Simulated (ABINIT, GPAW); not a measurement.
Given: the input of a run of ABINIT 10.8.3 (patched build) on BiAu. The cell comes from a database or a generator and needn't be the stable form of this composition.

The input run.abi:

```
# Pseudopotentials
pp_dirpath "./"
pseudos "Bi.GGA_PBE-JTH.xml, Au.GGA_PBE-JTH.xml"

# Structure
structure "poscar:POSCAR"
natom 2
chkprim 0
chksymtnons 0
tolsym 1.0e-6

# Plane-wave basis
ecut 22.0
pawecutdg 44.0
pawxcdev 0

# k points
kptopt 1
ngkpt 9 9 5
nshiftk 1
shiftk 0.0 0.0 0.0

# Exchange and correlation
ixc 11

# Bands and occupations
nband 17
occopt 3
tsmear 0.05 eV

# SCF cycle
nstep 100
tolvrs 1.0e-9

# Output
iomode 3
prtwf 0
prtden 0
prteig 0
prtebands 0
```

POSCAR

```
BiAu
1.0
    2.2231616056     -2.2009520000      0.0000000000
    2.2231616056      2.2009520000      0.0000000000
   -0.1656758554      0.0000000000      5.7035559620
Bi Au
1 1
Direct
    0.0000000000      0.0000000000      0.5000000000  Bi
    0.0000000000      0.0000000000      0.0000000000  Au
```

Potentials or basis: JTH PAW PBE v2.0.

Run with:

```console
$ abinit run.abi > log 2>&1
```

Q: Translate it to GPAW 26.7.0 (ASE script). Potentials or basis there: GPAW PAW data sets (gpaw-data 1.2.1), cutoff 600 eV.

A: As run (cutoffs and basis follow the program's own potentials, and thresholds, step limits or extra output files can differ):

run.py

```python
from ase import Atoms
from ase.dft.bandgap import bandgap
from ase.io import write
from ase.units import Bohr, GPa
from gpaw import GPAW, PW
from gpaw.elf import elf_from_dft_calculation

atoms = Atoms(['Bi', 'Au'],
              cell=[[2.2231616056, -2.200952, 0.0],
                    [2.2231616056, 2.200952, 0.0],
                    [-0.1656758554, 0.0, 5.703555962]],
              scaled_positions=[[0.0, 0.0, 0.5],
                                [0.0, 0.0, 0.0]],
              pbc=True)

calc = GPAW(mode=PW(600),
            xc='PBE',
            kpts={'size': (9, 9, 5), 'gamma': True},
            occupations={'name': 'fermi-dirac', 'width': 0.05},
            nbands=24,
            convergence={'density': 1e-05, 'energy': 1e-05},
            maxiter=150,
            txt='gpaw.txt')
atoms.calc = calc
energy = atoms.get_potential_energy()
forces = atoms.get_forces()
stress = atoms.get_stress()
calc.write('gs.gpw')
write('result.traj', atoms)
print(f'Energy: {energy:.6f} eV')
print('Forces (eV/A):')
print(forces.round(4))
print('Stress (GPa):', (stress / GPa).round(3))
print('Fermi level:', round(calc.get_fermi_level(), 4), 'eV')
print(f'Gap: {bandgap(calc)[0]:.4f} eV, direct: {bandgap(calc, direct=True)[0]:.4f} eV')

# fields on the real-space grid
write('density.cube', atoms, data=calc.get_pseudo_density() * Bohr**3)
write('potential.cube', atoms, data=calc.get_electrostatic_potential())
write('elf.cube', atoms, data=elf_from_dft_calculation(calc).data)
```

Potentials or basis: GPAW PAW data sets (gpaw-data 1.2.1), pw.

The run is started by

```sh
$ OMP_NUM_THREADS=1 python run.py
```

Both were run:

|  | ABINIT | GPAW |
| --- | --- | --- |
| Pressure | 0.1 GPa | 0.2 GPa |

Pressure is positive in compression.

Wall time with 2 atoms in the input: PBE single point in GPAW, 64 s on one thread of Intel Xeon at 2.6 GHz (Ice Lake). Time covers all that its run computed. The hosts were shared with other jobs, which can slow a run.
